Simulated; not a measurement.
**H4SO5 — 17O NMR of the central transition**

Cell: a Materials Project structure (computed, not necessarily an observed phase).

Space group P2_12_12_1 (No. 19); a = 6.9120, b = 6.9689, c = 7.8612 Å.

```csv
site,Wyckoff,site symmetry,x,y,z
H1,4a,1,0.6490,0.6008,0.1539
H5,4a,1,0.1593,0.4866,0.4511
H9,4a,1,0.3044,0.6182,0.3310
H13,4a,1,0.3834,0.5368,0.5197
S,4a,1,0.8316,0.4239,0.2999
O21,4a,1,0.9283,0.4615,0.4623
O25,4a,1,0.7017,0.2595,0.3122
O29,4a,1,0.9660,0.4061,0.1604
O33,4a,1,0.7050,0.6056,0.2712
O37,4a,1,0.2981,0.5106,0.4196
```

One atom of each set is listed.

All values are calculated (DFT, r2SCAN, plane waves and PAW, scalar-relativistic, 500 eV cutoff, Γ-centred 3×3×3 k-points, Fermi–Dirac smearing 0.02 eV), not measured.

17O has I = 5/2 and Q = -25.58 mb (Pyykkö 2018); at 18.8 T its Larmor frequency is ν₀ = 108.6 MHz. Only the quadrupole interaction is simulated: positions count from each site's isotropic chemical shift, and J coupling is left out, as are shift anisotropy and dipolar coupling, which fast spinning averages.

Q: Simulate the second-order pattern (fast magic-angle spinning, Gaussian broadening 0.7 kHz) of site O33 (1 H at 1.00 Å, 1 S at 1.56 Å, angle 109°).

A: The calculation gives C_Q = -9.23 MHz and η = 0.92, so ν_Q = 1.38 MHz and the centre of gravity lies at -55.5 ppm (-6.03 kHz).

```tsv
offset (kHz)	height
-14.20	0
-13.82	1
-13.43	4
-13.05	10
-12.66	15
-12.27	17
-11.89	18
-11.50	18
-11.11	19
-10.73	20
-10.34	21
-9.96	22
-9.57	23
-9.18	24
-8.80	26
-8.41	28
-8.02	32
-7.64	48
-7.25	73
-6.86	94
-6.48	100
-6.09	91
-5.71	73
-5.32	60
-4.93	52
-4.55	47
-4.16	43
-3.77	40
-3.39	38
-3.00	35
-2.62	34
-2.23	32
-1.84	30
-1.46	29
-1.07	28
-0.68	27
-0.30	21
0.09	10
0.47	2
0.86	0
```

The largest force is 0.3 eV/Å, so the atoms aren't at the calculated equilibrium and relaxing them would move these values.

The run behind this (40 atoms in its input) took 2.3 min of wall time on one thread of Arm Neoverse V1. Command: `dft run input.yaml --threads 1 --pin off --max-ram 2560MiB --backend cpu --events-out ev --progress --plain --runs-dir out`. The host was shared with other jobs. The program was a development build.
